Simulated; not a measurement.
Write the native input for the program that does the following.

* Task: band structure
* Functional: revPBE
* Potentials or basis: built-in PAW
* Cutoff: 420 eV (not typed: the program's choice for these potentials)
* k mesh: 7 × 10 × 10
* Occupations: fermi-dirac, width 0.05 eV
* Spin: no spin polarisation
* Path: [["G", "X", "S", "R", "A", "Z", "G", "Y", "X1", "A1", "T", "Y"], ["Z", "T"]]
* Points for each segment of the path: 14

Crystal: TiSi.

```
Ti Si
1.0
     3.79895    0.00000    0.00000
     0.00000    1.80670    2.13948
     0.00000   -1.80670    2.13948
Ti Si
1 1
Direct
  0.00000 0.04484 0.04484
  0.50000 0.55666 0.55666
```

The cell comes from a database or a generator and needn't be the stable form of this composition.

These files were run (other wordings do the same):

input.yaml

```yaml
crystal:
  lattice:
    - [3.798949, 0.0, 0.0]
    - [0.0, 1.806697, 2.139481]
    - [0.0, -1.806697, 2.139481]
  atoms:
    - { symbol: Ti, position: [0.0, 0.044836, 0.044836] }
    - { symbol: Si, position: [0.5, 0.556664, 0.556664] }
hamiltonian:
  xc: revpbe
  pseudopotentials: { kind: paw }
kpoints:
  mp_grid: { grid: [7, 10, 10] }
  band_path:
    path:
      - [[0.0, 0.0, 0.0], [0.0, 0.428276372, -0.428276372], [0.0, 0.0, -0.5], [-0.5, 0.0, -0.5], [-0.5, 0.428276372, -0.428276372], [-0.5, 0.0, 0.0], [0.0, 0.0, 0.0], [0.0, -0.5, -0.5], [0.0, -0.428276372, -0.571723628], [-0.5, -0.428276372, -0.571723628], [-0.5, -0.5, -0.5], [0.0, -0.5, -0.5]]
      - [[-0.5, 0.0, 0.0], [-0.5, -0.5, -0.5]]
    npoints: 14
scf:
  occupations: { method: fermi_dirac, width: 0.05 }
  n_extra_bands: 6
output:
  forces: true
  stress: true
  eigenvalues: true
  fatbands: true
```

Potentials or basis: built-in PAW.

Run with:

```sh
$ dft run input.yaml --threads 2 --pin off --max-ram 5632MiB --backend cpu --events-out ev --progress --plain --runs-dir out
```

Results of the run:

```json
{
 "Pressure": "2.0 GPa",
 "Largest force": "0.048 eV/Å",
 "Band gap on the k mesh": "none (metal or under the smearing width)"
}
```

Caveat: the PAW data sets come from PBE, with cores solved anew for the run's functional, which leaves a small shift of forces and pressure.

It took 6.3 s on 2 threads of Arm Neoverse V1, with other jobs on the host, peak memory 0.35 GiB.
